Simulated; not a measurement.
Geometry optimisation: input, command and trajectory.

```yaml
crystal:
  lattice:
    - [-1.7246231082, 1.7246231082, 4.2955353899]
    - [1.7246231082, -1.7246231082, 4.2955353899]
    - [1.7246231082, 1.7246231082, -4.2955353899]
  atoms:
    - { symbol: Sc, position: [0.0, 0.0, 0.0] }
    - { symbol: Au, position: [0.6633328238, 0.6633328238, 0.0] }
    - { symbol: Au, position: [0.3366671762, 0.3366671762, 0.0] }
basis:
  ecutwfc: 420
kpoints:
  mp_grid: { grid: [16, 16, 16] }
hamiltonian:
  xc: pbe
scf:
  occupations: { method: gaussian, width: 0.1 }
output:
  forces: true
  stress: true
  eigenvalues: true
relax:
  adjacent_minimum: "off"
  f_tol: 0.01
  max_steps: 30
  cell: { stress_tol: 0.1, fix: [volume] }
```

```bash
dft run input.yaml --threads 1 --pin off --max-ram 2560MiB --backend cpu --events-out ev --progress --plain --runs-dir out
```

Method: DFT PBE, scalar-relativistic, plane waves, PAW.

The volume is held at 0.91 times that of the relaxed cell.

Of 4 frames 3 are shown, positions in Å and forces in eV/Å; the SCF threshold varies from step to step. Steps run on the plane waves of an earlier cell, with a Pulay correction in the pressure. The basis is chosen afresh for the last frame, the zero of the energies, and at times for earlier ones too; energy and pressure step there, also at an unchanged geometry.

```xyz
3
Lattice="-1.7246 1.7246 4.2955 1.7246 -1.7246 4.2955 1.7246 1.7246 -4.2955" Properties=species:S:1:pos:R:3:forces:R:3 pbc="T T T" step=1 free_energy_over_end_meV_per_atom=0.11 pressure_GPa=14.25
Sc    0.0000    0.0000    0.0000    0.0000    0.0000    0.0000
Au    0.0000    0.0000    5.6987    0.0000    0.0000    0.0304
Au    0.0000    0.0000    2.8923    0.0000    0.0000   -0.0304
3
Lattice="-1.7209 1.7209 4.3142 1.7209 -1.7209 4.3142 1.7209 1.7209 -4.3142" Properties=species:S:1:pos:R:3:forces:R:3 pbc="T T T" step=2 free_energy_over_end_meV_per_atom=0.09 pressure_GPa=14.14
Sc    0.0000    0.0000    0.0000    0.0000    0.0000    0.0000
Au    0.0000    0.0000    5.7271    0.0000    0.0000   -0.0512
Au    0.0000    0.0000    2.9014    0.0000    0.0000    0.0512
3
Lattice="-1.7222 1.7222 4.3075 1.7222 -1.7222 4.3075 1.7222 1.7222 -4.3075" Properties=species:S:1:pos:R:3:forces:R:3 pbc="T T T" step=4 free_energy_over_end_meV_per_atom=0.00 pressure_GPa=14.18
Sc    0.0000    0.0000    0.0000    0.0000    0.0000    0.0000
Au    0.0000    0.0000    5.7154    0.0000    0.0000    0.0012
Au    0.0000    0.0000    2.8995    0.0000    0.0000   -0.0012
```

It took 75 s on 1 thread of Intel(R) Xeon(R) Platinum 8375C CPU @ 2.90GHz (Ice Lake), with other jobs on the host, peak memory 0.72 GiB.

Spin–orbit coupling is left out, which can shift energies with elements as heavy as these.